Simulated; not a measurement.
## TaRu on a mismatched substrate

Theory: DFT r2SCAN, scalar-relativistic, plane waves, PAW. Settings: 500 eV cutoff, 18×18×16 k-mesh, Gaussian smearing of 0.10 eV, no spin polarisation.

The relaxed crystal:

```
CELL_PARAMETERS angstrom
3.04340 0.00000 0.00000
0.00000 3.04340 0.00000
0.00000 0.00000 3.39360
ATOMIC_POSITIONS crystal
Ta 0.50000 0.50000 0.50000
Ru 0.00000 0.00000 0.00000
```

The a-b plane is strained alike in both directions, as on a substrate, while c and the atoms relax within the symmetry that the strain leaves. Stress is positive in compression; energies are free energies at the smearing used, per atom. In a metal the modulus and the response of c depend on the k mesh and the smearing, and in simple metals such as Al they can be off by tens of per cent.

Spin–orbit coupling is left out, which can shift energies with elements as heavy as these.

```
strain (%) c (Å)  σ in plane (GPa)  ΔE (meV/atom)
      -3.0  3.5102             12.36          36.21
      -1.5  3.4524              5.87           9.28
      +0.0  3.3936              0.21           0.00
      +1.5  3.3387             -5.55           7.78
      +3.0  3.2627             -8.05          29.25
```

Question: Get the biaxial modulus twice, from the stresses and from the energies of the innermost pair.

Answer: From stress: M = −Δσ/Δε = (5.87 − (-5.55)) / 0.030 = 381 GPa. Two in-plane directions each store σε/2, so the energy density is Mε²: M = (mean ΔE)/(V ε²) = 8.53 meV / (15.716 Å³ × 0.015²) × 0.16022 GPa Å³/meV = 387 GPa. The two agree.

Question: How well does Mε², with M from the stresses, predict the outermost points?

Answer: 33.6 meV predicted against 36.2 computed at -3.0 %; 33.6 meV predicted against 29.2 computed at +3.0 %. Compression costs more than stretching, the usual sign of bonds that stiffen as they shorten.

Question: How does c respond, and up to what thickness can a film with 1 % or 2 % misfit stay coherent on a thick substrate?

Answer: c answers with ε_c = −1.12 ε. In an isotropic solid that ratio is 2ν/(1 − ν), so ν = r/(2 + r) = 0.36. A film of thickness h stores Mε²h per area, 38.1 mJ/m² per nm at 1 %. The Matthews–Blakeslee balance for pure edge misfit dislocations, h = b/(8πf(1 + ν)) × (ln(h/b) + 1), with b taken as the in-plane vector a = 3.04 Å, solved by iteration, gives 2.9 nm at f = 1 % and 1.0 nm at 2 %. This is an isotropic estimate in which the moduli cancel; the real Burgers vector, glide system, anisotropy and slow kinetics can shift it by a factor of a few, mostly upward.

Wall times with 2 atoms in the input, where recorded: r2SCAN single point, 42 s on one thread of Intel Xeon Platinum 8259CL (Skylake/Cascade Lake); r2SCAN cell relaxation (4 runs), 6.1 to 9.4 min each on one thread of AMD EPYC (Zen 3). Launch command: `dft run input.yaml --threads 1 --pin off --max-ram 2560MiB --backend cpu --events-out ev --progress --plain --runs-dir out`. This isn't a like-for-like benchmark. The hosts were shared, so the times are rough. The program was a development build.
